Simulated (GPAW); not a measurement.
# CdTe (F-43m) in GPAW: notebook

One crystal, CdTe, is run at these levels: vdW-DF-cx, BP86; tasks: equation of state.

Everything below comes from runs of GPAW 26.7.0. Logs are shortened: lines on timing, memory, paths and dates and some standing lists are left out, and cuts for length are marked. The log counts tension as positive stress, the text compression.

**Experimental background.**

From “Multiscale insight into the Cd1-xZnxTe vibrational-mechanical properties -- High-pressure experiments and ab initio calculations”, 2023, arxiv:2306.14539, for a powder of CdTe: bulk modulus 42 ± 2 GPa.

How close the calculation comes is told below.

## 1. The structure

The structure is cubic, space group F-43m (No. 216). Conventional cell: a = 6.410 Å, b = 6.410 Å, c = 6.410 Å, α = 90.00°, β = 90.00°, γ = 90.00°. Te (site symmetry -43m) has 4 Cd at 2.78 Å as nearest neighbours. Cd (site symmetry -43m) has 4 Te at 2.78 Å as nearest neighbours.

## 2. Equation of state, vdW-DF-cx

Input file run.py:

```python
import spglib
from ase import Atoms
from ase.eos import EquationOfState
from ase.io import Trajectory, read
from ase.units import GPa
from gpaw import GPAW, PW

atoms = read('CdTe.cif')
cell, positions, numbers = spglib.find_primitive(
    (atoms.cell[:], atoms.get_scaled_positions(), atoms.numbers), symprec=1e-4)
atoms = Atoms(numbers, cell=cell, scaled_positions=positions, pbc=True)

traj = Trajectory('eos.traj', 'w')
volumes, energies = [], []
for x in [0.94, 0.96, 0.98, 1.0, 1.02, 1.04, 1.06]:
    a = atoms.copy()
    a.set_cell(atoms.cell * x**(1 / 3), scale_atoms=True)
    calc = GPAW(mode=PW(600),
                xc={'name': 'vdW-DF-cx', 'backend': 'libvdwxc'},
                kpts={'size': (6, 6, 6), 'gamma': True},
                occupations={'name': 'fermi-dirac', 'width': 0.05},
                nbands=18,
                convergence={'density': 1e-05, 'energy': 1e-05},
                maxiter=150,
                txt=f'eos-{x:.2f}.txt')
    a.calc = calc
    energies.append(a.get_potential_energy(force_consistent=True))
    volumes.append(a.get_volume())
    calc.write(f'eos-{x:.2f}.gpw')
    traj.write(a)
    print(f'{x:.2f} {volumes[-1]:10.4f} A^3 {energies[-1]:14.6f} eV', flush=True)

v0, e0, B = EquationOfState(volumes, energies, eos='birchmurnaghan').fit()
print(f'V0 = {v0:.4f} A^3, E0 = {e0:.6f} eV, B0 = {B / GPa:.2f} GPa')
```

Input file CdTe.cif:

```cif
data_CdTe
_cell_length_a 6.41000000
_cell_length_b 6.41000000
_cell_length_c 6.41000000
_cell_angle_alpha 90.00000000
_cell_angle_beta 90.00000000
_cell_angle_gamma 90.00000000
_space_group_name_H-M_alt 'F-43m'
_space_group_name_Hall 'F -4 2 3'
_space_group_IT_number 216
loop_
_space_group_symop_operation_xyz
'x,y,z'
'y,-x,-z'
'-x,-y,z'
'-y,x,-z'
'x,-y,-z'
'y,x,z'
'-x,y,-z'
'-y,-x,z'
'z,x,y'
'-z,y,-x'
'z,-x,-y'
'-z,-y,x'
'-z,x,-y'
'z,y,x'
'-z,-x,y'
'z,-y,-x'
'y,z,x'
'-x,-z,y'
'-y,z,-x'
'x,-z,-y'
'-y,-z,x'
'x,z,y'
'y,-z,-x'
'-x,z,-y'
'x,y+1/2,z+1/2'
'y,-x+1/2,-z+1/2'
'-x,-y+1/2,z+1/2'
'-y,x+1/2,-z+1/2'
'x,-y+1/2,-z+1/2'
'y,x+1/2,z+1/2'
'-x,y+1/2,-z+1/2'
'-y,-x+1/2,z+1/2'
'z,x+1/2,y+1/2'
'-z,y+1/2,-x+1/2'
'z,-x+1/2,-y+1/2'
'-z,-y+1/2,x+1/2'
'-z,x+1/2,-y+1/2'
'z,y+1/2,x+1/2'
'-z,-x+1/2,y+1/2'
'z,-y+1/2,-x+1/2'
'y,z+1/2,x+1/2'
'-x,-z+1/2,y+1/2'
'-y,z+1/2,-x+1/2'
'x,-z+1/2,-y+1/2'
'-y,-z+1/2,x+1/2'
'x,z+1/2,y+1/2'
'y,-z+1/2,-x+1/2'
'-x,z+1/2,-y+1/2'
'x+1/2,y,z+1/2'
'y+1/2,-x,-z+1/2'
'-x+1/2,-y,z+1/2'
'-y+1/2,x,-z+1/2'
'x+1/2,-y,-z+1/2'
'y+1/2,x,z+1/2'
'-x+1/2,y,-z+1/2'
'-y+1/2,-x,z+1/2'
'z+1/2,x,y+1/2'
'-z+1/2,y,-x+1/2'
'z+1/2,-x,-y+1/2'
'-z+1/2,-y,x+1/2'
'-z+1/2,x,-y+1/2'
'z+1/2,y,x+1/2'
'-z+1/2,-x,y+1/2'
'z+1/2,-y,-x+1/2'
'y+1/2,z,x+1/2'
'-x+1/2,-z,y+1/2'
'-y+1/2,z,-x+1/2'
'x+1/2,-z,-y+1/2'
'-y+1/2,-z,x+1/2'
'x+1/2,z,y+1/2'
'y+1/2,-z,-x+1/2'
'-x+1/2,z,-y+1/2'
'x+1/2,y+1/2,z'
'y+1/2,-x+1/2,-z'
'-x+1/2,-y+1/2,z'
'-y+1/2,x+1/2,-z'
'x+1/2,-y+1/2,-z'
'y+1/2,x+1/2,z'
'-x+1/2,y+1/2,-z'
'-y+1/2,-x+1/2,z'
'z+1/2,x+1/2,y'
'-z+1/2,y+1/2,-x'
'z+1/2,-x+1/2,-y'
'-z+1/2,-y+1/2,x'
'-z+1/2,x+1/2,-y'
'z+1/2,y+1/2,x'
'-z+1/2,-x+1/2,y'
'z+1/2,-y+1/2,-x'
'y+1/2,z+1/2,x'
'-x+1/2,-z+1/2,y'
'-y+1/2,z+1/2,-x'
'x+1/2,-z+1/2,-y'
'-y+1/2,-z+1/2,x'
'x+1/2,z+1/2,y'
'y+1/2,-z+1/2,-x'
'-x+1/2,z+1/2,-y'
loop_
_atom_site_label
_atom_site_type_symbol
_atom_site_symmetry_multiplicity
_atom_site_Wyckoff_symbol
_atom_site_fract_x
_atom_site_fract_y
_atom_site_fract_z
_atom_site_occupancy
Te1 Te 4 c 0.2500000000 0.2500000000 0.2500000000 1
Cd1 Cd 4 a 0.0000000000 0.0000000000 0.0000000000 1
```

Potentials or basis: GPAW PAW data sets (gpaw-data 1.2.1), pw.

Started as:

```console
$ OMP_NUM_THREADS=1 python run.py
```

What it wrote:

```text
__  _  _
 | _ |_)|_||  |
 |__||  | ||/\| - 26.7.0

Input parameters:
  mode=PW(ecut=600.0),
  convergence={'density': 1e-05, 'energy': 1e-05},
  kpts=MonkhorstPack(size=(6, 6, 6), gamma=True),
  maxiter=150,
  nbands=18,
  occupations=Occupations(name='fermi-dirac', width=0.05),
  xc=XC(name='vdW-DF-cx', backend='libvdwxc')

Diagonalizing LCAO Hamiltonian
Converting LCAO to pw mode

            Te

       Cd

Atoms  # Å, Bohr magnetons
|   | symbol |        x |        y |        z |    initial magnetic moments |
|---|--------|----------|----------|----------|-----------------------------|
| 0 |     Te | 1.580842 | 1.580842 | 1.580842 | ( 0.0000,  0.0000,  0.0000) |
| 1 |     Cd | 0.000000 | 0.000000 | 0.000000 | ( 0.0000,  0.0000,  0.0000) |

Unit cell  # Å
| periodic |        x |        y |        z |  lengths |    angles |
|----------|----------|----------|----------|----------|-----------|
|      yes | 0.000000 | 3.161684 | 3.161684 | 4.471296 | 60.000000 |
|      yes | 3.161684 | 0.000000 | 3.161684 | 4.471296 | 60.000000 |
|      yes | 3.161684 | 3.161684 | 0.000000 | 4.471296 | 60.000000 |

Number of symmetries: 24
Symmetry operations  # r_c * U_cc + t_c -> r_c
|    | kind |            matrix            |
|----|------|------------------------------|
|  0 |  E   |  1, 0, 0,  0, 1, 0,  0, 0, 1 |
|  1 |  σ   |  1, 0, 0,  0, 0, 1,  0, 1, 0 |
|  2 |  σ   |  1, 0,-1,  0, 1,-1,  0, 0,-1 |
|  3 |  C3  |  1, 0,-1,  0, 0,-1,  0, 1,-1 |
|  4 |  C3  |  1,-1, 0,  0,-1, 1,  0,-1, 0 |
|  5 |  σ   |  1,-1, 0,  0,-1, 0,  0,-1, 1 |
|  6 |  σ   |  0, 1, 0,  1, 0, 0,  0, 0, 1 |
|  7 |  C3  |  0, 1, 0,  0, 0, 1,  1, 0, 0 |
|  8 |  C2  |  0, 1,-1,  1, 0,-1,  0, 0,-1 |
|  9 |  S4  |  0, 1,-1,  0, 0,-1,  1, 0,-1 |
| 10 |  C3  |  0, 0, 1,  1, 0, 0,  0, 1, 0 |
| 11 |  σ   |  0, 0, 1,  0, 1, 0,  1, 0, 0 |
| 12 |  S4  |  0, 0,-1,  1, 0,-1,  0, 1,-1 |
| 13 |  C3  |  0, 0,-1,  0, 1,-1,  1, 0,-1 |
| 14 |  S4  |  0,-1, 1,  1,-1, 0,  0,-1, 0 |
| 15 |  C2  |  0,-1, 1,  0,-1, 0,  1,-1, 0 |
| 16 |  C3  |  0,-1, 0,  1,-1, 0,  0,-1, 1 |
| 17 |  S4  |  0,-1, 0,  0,-1, 1,  1,-1, 0 |
| 18 |  S4  | -1, 1, 0, -1, 0, 1, -1, 0, 0 |
| 19 |  C3  | -1, 1, 0, -1, 0, 0, -1, 0, 1 |
| 20 |  C3  | -1, 0, 1, -1, 1, 0, -1, 0, 0 |
| 21 |  S4  | -1, 0, 1, -1, 0, 0, -1, 1, 0 |
| 22 |  σ   | -1, 0, 0, -1, 1, 0, -1, 0, 1 |
| 23 |  C2  | -1, 0, 0, -1, 0, 1, -1, 1, 0 |

BZ-sampling:
  Number of BZ points: 216
  Number of IBZ points: 16

  Monkhorst-Pack size: [6, 6, 6]
  Monkhorst-Pack shift: [0.08333333333333333, 0.08333333333333333, 0.08333333333333333]

K-points  # in reciprocal-cell coordinates
|     |                                coordinates |     weight |
|-----|--------------------------------------------|------------|
|   0 | (  0.00000000,   0.00000000,   0.00000000) | 0.00462963 |
|   1 | (  0.16666667,   0.16666667,   0.00000000) | 0.02777778 |
|   2 | (  0.16666667,   0.16666667,   0.16666667) | 0.03703704 |
|   3 | (  0.33333333,   0.16666667,   0.16666667) | 0.05555556 |
|   4 | (  0.33333333,   0.33333333,  -0.33333333) | 0.05555556 |
|   5 | (  0.33333333,   0.33333333,   0.00000000) | 0.02777778 |
|   6 | (  0.33333333,   0.33333333,   0.16666667) | 0.11111111 |
|   7 | (  0.33333333,   0.33333333,   0.33333333) | 0.03703704 |
|   8 | (  0.50000000,   0.33333333,  -0.33333333) | 0.11111111 |
|   9 | (  0.50000000,   0.33333333,  -0.16666667) | 0.05555556 |
| ... |                                            |            |
|  15 | (  0.50000000,   0.50000000,   0.50000000) | 0.01851852 |

Plane wave coefficients: 2126
Cutoff: 600.0 eV

Spin-components: 1 (collinear spins)
Bands:           18
Projectors:      11
Spin-degeneracy: 2
Datatype:        complex128

Parallelization:
  kpt:    1
  domain: 1
  band:   1

Density:
  Valence electrons: 18.0
  Components: 1
  Grid points: [27 27 27]
  Charge: 0.0  # |e|

Potential:
  Grid points: [27 27 27]

species:
  Te:
    name:    Tellurium
    Z:       52.0
    valence: 6
    core:    46
    charge:  0.0  # [|e|]
    compensation charges:
      type: gauss
      rc: 0.36  # [Å]
      lmax: 2
    cutoffs:
      filter: 2.09  # [Å]
      core: 3.17  # [Å]
    projectors
    | kind |    occ | energy [eV] | rcut [Å] |
    |------|--------|-------------|----------|
    |   5s |  2.000 |     -15.089 |    1.180 |
    |   5p |  4.000 |      -5.955 |    1.196 |
    |    s |        |      12.123 |    1.180 |
    |    p |        |      21.256 |    1.196 |
    |    d |        |       0.000 |    1.238 |

    Using partial waves for Te as LCAO basis

  Cd:
    name:    Cadmium
    Z:       48.0
    valence: 12
    core:    36
    charge:  0.0  # [|e|]
    compensation charges:
      type: gauss
      rc: 0.38  # [Å]
      lmax: 2
    cutoffs:
      filter: 2.12  # [Å]
      core: 2.62  # [Å]
    projectors
    | kind |    occ | energy [eV] | rcut [Å] |
    |------|--------|-------------|----------|
    |   5s |  2.000 |      -5.655 |    1.191 |
    |   5p |  0.000 |      -1.186 |    1.228 |
    |   4d | 10.000 |     -11.739 |    1.164 |
    |    s |        |      21.556 |    1.191 |
    |    p |        |      26.026 |    1.228 |
    |    d |        |      15.473 |    1.164 |

    Using partial waves for Cd as LCAO basis

Reference energy: -336963.801770  # eV

eigensolver:
  PPCG
  Converge bands: occupied
  niter=2

density mixing:
  MSR1-Mixer
  Pratt-step length: 0.05
  Maximum mixing coefficient: 0.75
  Old densities: 10
  SVD Regularization: 0.005
  Good broyden scale: 1.0
  Trust region scale: 1.0
  Backstep threshold: 4.0
  History deletion threshold: 6.0
  Fourier metric: weight=20.0, sigma=0.015

occupation numbers:
  Fermi-Dirac:
    width: 0.0500  # eV

poisson solver:
  ecut: 4800.0  # eV

xc functional:
  name: vdW-DF-cx with libvdwxc
  Mode: serial
  Semilocal: GGA_X_LV_RPW86+LDA_C_PW with 2 nearest neighbor stencil
  Local blocksize: 54 x 54 x 54
  PAW datasets: PBE

convergence criteria:
- Maximum integral of absolute [dens]ity change: 1e-05 electrons / valence electron
- Maximum [total energy] change in last 3 cyles: 1e-05 eV / valence electron
- Maximum integral of absolute [eigenst]ate change: 4e-08 eV^2 / valence electron
maximum number of iterations: 150

SCF iterations
|iter     | |      energy | eigst |  dens |
|---------|-|-------------|-------|-------|
|iter:   1| |   96.669709 | -0.37 |       |
|iter:   2| |   96.709583 | -2.27 | -1.27 |
|iter:   3| |   96.870290 | -1.74 | -1.31 |
|iter:   4| |   96.871705 | -3.33 | -1.80 |
|iter:   5| |   96.872132 | -3.80 | -2.25 |
|iter:   6| |   96.872099 | -5.53 | -2.94 |
|iter:   7| |   96.872096c| -6.86 | -3.60 |
|iter:   8| |   96.872095c| -8.11c| -4.35 |
|iter:   9| |   96.872095c| -8.41c| -5.14c|

Converged in 9 steps
Energy contributions relative to reference atoms: (reference = -336963.801770)

Energy contributions:
  Kinetic:          26.169068
  Coulomb:         -23.191674
  Zero:              0.090802
  External:          0.000000
  Xc:               93.803899
  Entropy:          -0.000001
  Spinorbit:         0.000000
  ----------------------------
  Free energy:      96.872095
  Extrapolated:     96.872095

dipole moment: (-25.581158, -25.581158, -25.581158)  # |e|*Ang

Fermi level: 4.958
Eigenvalues  # (at kpt = [0.000, 0.000, 0.000])
| band index |      eig [eV] | occ [0-2] |
|------------|---------------|-----------|
|          0 |        -7.155 |     2.000 |
|          1 |        -4.111 |     2.000 |
|          2 |        -4.111 |     2.000 |
|          3 |        -4.111 |     2.000 |
|          4 |        -3.795 |     2.000 |
|          5 |        -3.795 |     2.000 |
[... 10 lines left out ...]
|         16 |        14.442 |     0.000 |
|         17 |        14.442 |     0.000 |

Gap: 0.955 eV
Transition (v -> c):
  (s=0, k=0, n=8, [0.00, 0.00, 0.00]) -> (s=0, k=0, n=9, [0.00, 0.00, 0.00])
No difference between direct/indirect transitions
# Writing to eos-0.96.gpw (mode='')
```

It took 2.1 min on 1 thread of Intel Xeon Platinum 8375C at 2.90GHz (Ice Lake), shared host; peak memory 0.35 GiB.

What came out:

| Quantity | Value |
| --- | --- |
| Equilibrium volume | 34.66 Å³/atom |
| Bulk modulus | 40 GPa |
| Pressure derivative of the bulk modulus | 4.8 |

Energy against volume, from the lowest point:
```
volume (Å³/atom)  energy (meV/atom)
          30.947              62.23
          31.605              40.38
          32.263              23.80
          32.922              11.94
          33.580               4.31
          34.239               0.49
          34.897               0.00
```

Caveat: the PAW data sets were made with another functional, which shifts forces and pressure a little. Spin-orbit coupling is left out, which matters for the levels of Te.

## 3. Equation of state, BP86

Input file run.py:

```python
from ase import Atoms
from ase.eos import EquationOfState
from ase.io import Trajectory
from ase.units import GPa
from gpaw import GPAW, PW, setup_paths

setup_paths.insert(0, '.')

atoms = Atoms(['Te', 'Cd'],
              cell=[[0.0, 3.205, 3.205],
                    [3.205, 0.0, 3.205],
                    [3.205, 3.205, 0.0]],
              scaled_positions=[[0.75, 0.75, 0.75],
                                [0.0, 0.0, 0.0]],
              pbc=True)

traj = Trajectory('eos.traj', 'w')
volumes, energies = [], []
for x in [0.94, 0.96, 0.98, 1.0, 1.02, 1.04, 1.06]:
    a = atoms.copy()
    a.set_cell(atoms.cell * x**(1 / 3), scale_atoms=True)
    calc = GPAW(mode=PW(600),
                xc='GGA_X_B88+GGA_C_P86',
                kpts={'size': (6, 6, 6), 'gamma': True},
                occupations={'name': 'fermi-dirac', 'width': 0.05},
                nbands=18,
                convergence={'density': 1e-05, 'energy': 1e-05},
                maxiter=150,
                txt=f'eos-{x:.2f}.txt')
    a.calc = calc
    energies.append(a.get_potential_energy(force_consistent=True))
    volumes.append(a.get_volume())
    p = -a.get_stress()[:3].mean() / GPa
    calc.write(f'eos-{x:.2f}.gpw')
    traj.write(a)
    print(f'{x:.2f} {volumes[-1]:10.4f} A^3 {energies[-1]:14.6f} eV {p:9.3f} GPa', flush=True)

v0, e0, B = EquationOfState(volumes, energies, eos='birchmurnaghan').fit()
print(f'V0 = {v0:.4f} A^3, E0 = {e0:.6f} eV, B0 = {B / GPa:.2f} GPa')
```

Potentials or basis: PAW data sets generated in the run's folder for this functional, pw.

Started as:

```console
$ gpaw-setup -f GGA_X_B88+GGA_C_P86 Cd Te
$ OMP_NUM_THREADS=1 python run.py
```

It took 93 s on 1 thread of Intel Xeon Platinum 8375C at 2.90GHz (Ice Lake), shared host; peak memory 0.28 GiB.

It converged, with:

```
Equilibrium volume : 36.01 Å³/atom (rough: see the caveat)
Bulk modulus       : 35 GPa (rough)
```

Energy against volume, from the lowest point:
```
volume (Å³/atom)  energy (meV/atom)
          30.947             101.28
          31.605              72.50
          32.263              49.17
          32.922              30.73
          33.580              16.68
          34.239               6.57
          34.897               0.00
```

Caveat: the minimum lies near or beyond the end of the volumes run. Spin-orbit coupling is left out, which matters for the levels of Te.

## 4. Comparison with measurements

Step 2. Measured bulk modulus of CdTe: 42 GPa (powder; quoted in “Multiscale insight into the Cd1-xZnxTe vibrational-mechanical properties -- High-pressure experiments and ab initio calculations”, 2023, arxiv:2306.14539). This calculation gives 40 GPa (-4.0 %). The fit is for a static lattice scaled at fixed shape and fixed fractional positions.
